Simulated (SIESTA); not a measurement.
# Li2Rh3 in SIESTA: convergence with real-space mesh cutoff

The system is Li2Rh3, a slab with vacuum.

```
CELL_PARAMETERS angstrom
2.65230 0.00000 0.00000
-1.32615 2.29696 0.00000
0.00000 0.00000 23.65321
ATOMIC_POSITIONS crystal
Rh 0.66667 0.33333 0.31708
Li 0.00000 0.00000 0.40854
Rh 0.66667 0.33333 0.50000
Li 0.00000 0.00000 0.59146
Rh 0.66667 0.33333 0.68292
```

```yaml
Program: SIESTA 5.4.2
Task: single point
Functional: PBE
Potentials_or_basis: PseudoDojo 0.4 standard (PBE files)
Basis: DZP (energy shift 0.003 Ry; two zetas on semicore shells)
Grid_cutoff: 100 Ry
Energy_shift: 0.003 Ry
k_mesh: 8 × 8 × 1
Occupations: fermi-dirac, width 0.05 eV
Spin: no spin polarisation
```

These are the settings of the first run; the series varies real-space mesh cutoff, with any setting tied to it.

Hardware: 1 thread of Arm Neoverse V2 (shared host).

Question: The values tried are 100 Ry, 150 Ry, 200 Ry, 300 Ry, 400 Ry, 500 Ry, 700 Ry, 900 Ry, 1200 Ry, loosest first. From which on does the energy stay within 1 meV/atom of the tightest run that finished?

Answer: From 500 Ry on.

```
real-space mesh cutoff  energy less the tightest run, at zero smearing (meV/atom)  largest force (eV/Å)  SCF cycles  CPU time (s)  peak memory (GiB)
                100 Ry                                                     -29.96                 0.112          22            17               0.16
                150 Ry                                                     -14.21                 0.124          22            22               0.18
                200 Ry                                                      -7.51                 0.123          22            28               0.19
                300 Ry                                                      -3.07                 0.121          22            40               0.22
                400 Ry                                                      -1.01                 0.122          22            66               0.29
                500 Ry                                                      -0.69                 0.123          22            80               0.33
                700 Ry                                                      -0.17                 0.123          22           140               0.48
                900 Ry                                                      -0.02                 0.123          22           220               0.69
               1200 Ry                                                       0.00                 0.123          22           250               0.78
```

Against the tightest run, the largest force stays within 0.005 eV/Å from 150 Ry on. Values are those asked for, which the program may round to a finer grid. The tightest run that finished is the yardstick and may itself not be fully converged.
